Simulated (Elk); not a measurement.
# Bands of TbO2

```
Tb O
1.0
     0.00000    2.73597    2.73597
     2.73597    0.00000    2.73597
     2.73597    2.73597    0.00000
Tb O
1 2
Direct
  0.00000 0.00000 0.00000
  0.75000 0.75000 0.75000
  0.25000 0.25000 0.25000
```

Atom numbers follow the list: Tb1, O2, O3.

Structure from Materials Project entry mp-2458 (possibly hypothetical), not relaxed further.

Semilocal functionals without a Hubbard term describe localised f shells poorly; where the shell is localised, the real material differs.

Runs of this kind can end on a higher state of the open shell or of the magnetic order, so this needn't be the ground state of the method.

No spin–orbit coupling, which matters for the heavy atoms here.

All numbers below come from Elk 11.2.3 with local patches, DFT, PBE, all-electron APW+lo, Dirac cores, scalar-relativistic bands.

The runs use a Γ-centred 9×9×9 k mesh, Fermi–Dirac smearing of 0.0544 eV, R·Kmax = 8 on the mean sphere radius, lmax = 10, spin-polarised from start moments Tb1 up, O2 up, O3 up, ending with a cell moment of 6.97 μB; no run of a second program bears this one out, and levels, gaps and moments can depend on Elk's basis and start.

Points in fractions of the reciprocal vectors of this cell: Γ (0, 0, 0), X (0.5, 0, 0.5), U (0.625, 0.25, 0.625), K (0.375, 0.375, 0.75), L (0.5, 0.5, 0.5), W (0.5, 0.25, 0.75). The path joins them by straight lines in the order Γ–X–U–K–Γ–L–W–X; legs that retrace an earlier one aren't tabulated. Energies are in eV from the top of the valence band.

Question: Metal or insulator at this level of theory?

Answer: An insulator or semiconductor: gap 0.16 eV, indirect from X (0.5, 0, 0.5) to L (0.5, 0.5, 0.5) (the direct gap is only 0.05 eV larger) (so small a gap may close at points that the mesh and path miss).

Question: Tabulate bands 10 to 15 of the spin-down channel, counted from the lowest band of the run, along the path.

Answer: 
```tsv
k (1/Å)	point	band 10	band 11	band 12	band 13	band 14	band 15
0.00	Γ	-0.76	-0.75	-0.75	0.31	0.48	0.50
0.16		-0.90	-0.73	-0.72	0.32	0.49	0.50
0.33		-1.37	-0.67	-0.66	0.35	0.47	0.51
0.49		-2.07	-0.58	-0.57	0.42	0.45	0.46
0.66		-1.68	-0.51	-0.50	0.36	0.43	0.49
0.82		-1.14	-0.48	-0.47	0.30	0.38	0.43
0.98		-0.84	-0.49	-0.49	0.27	0.28	0.31
1.15	X	-0.75	-0.52	-0.52	0.21	0.25	0.27
1.28		-0.76	-0.60	-0.49	0.22	0.24	0.28
1.42		-0.81	-0.79	-0.43	0.23	0.23	0.29
1.55	U	-1.11	-0.85	-0.35	0.22	0.25	0.32
1.69		-1.20	-0.87	-0.35	0.21	0.26	0.33
1.84		-1.28	-0.89	-0.37	0.21	0.27	0.32
1.98		-1.27	-0.89	-0.37	0.21	0.27	0.32
2.12		-1.20	-0.87	-0.35	0.21	0.26	0.33
2.26	K	-1.11	-0.85	-0.35	0.21	0.26	0.33
2.41		-1.50	-0.98	-0.31	0.21	0.29	0.41
2.56		-1.62	-1.21	-0.32	0.23	0.33	0.52
2.71		-1.57	-1.45	-0.38	0.27	0.38	0.53
2.87		-1.70	-1.25	-0.48	0.35	0.44	0.46
3.02		-1.34	-1.05	-0.58	0.39	0.44	0.48
3.17		-1.03	-0.89	-0.67	0.34	0.48	0.50
3.32		-0.82	-0.79	-0.73	0.32	0.48	0.50
3.48	Γ	-0.76	-0.75	-0.75	0.31	0.48	0.50
3.64		-0.81	-0.78	-0.77	0.32	0.48	0.50
3.81		-0.97	-0.83	-0.82	0.34	0.48	0.50
3.97		-1.18	-0.92	-0.91	0.38	0.44	0.48
4.14		-1.38	-1.02	-1.00	0.32	0.37	0.41
4.30		-1.51	-1.10	-1.08	0.21	0.32	0.36
4.47	L	-1.56	-1.13	-1.11	0.16	0.30	0.34
4.61		-1.59	-1.14	-0.91	0.17	0.31	0.33
4.74		-1.39	-1.16	-0.65	0.18	0.32	0.34
4.88		-1.24	-1.12	-0.46	0.20	0.30	0.36
5.01		-1.27	-0.95	-0.38	0.21	0.28	0.34
5.15		-1.30	-0.84	-0.38	0.21	0.26	0.29
5.28	W	-1.31	-0.81	-0.40	0.20	0.26	0.27
5.43		-1.05	-0.80	-0.42	0.20	0.26	0.27
5.57		-0.80	-0.78	-0.46	0.21	0.25	0.27
5.71		-0.76	-0.60	-0.50	0.21	0.25	0.27
5.86	X	-0.75	-0.52	-0.52	0.21	0.25	0.27
```

Question: What is the character of the state at the top of the valence band on the path?

Answer: O p 78 %, Tb f 6 % inside the spheres, with 17 % between them (or in higher l).

Question: What is the character of the state at the bottom of the conduction band on the path?

Answer: Tb f 97 % inside the spheres, with 3 % between them (or in higher l).

The Elk run behind this (3 atoms in its input) took 4.3 min of wall time on one thread (processor not recorded).
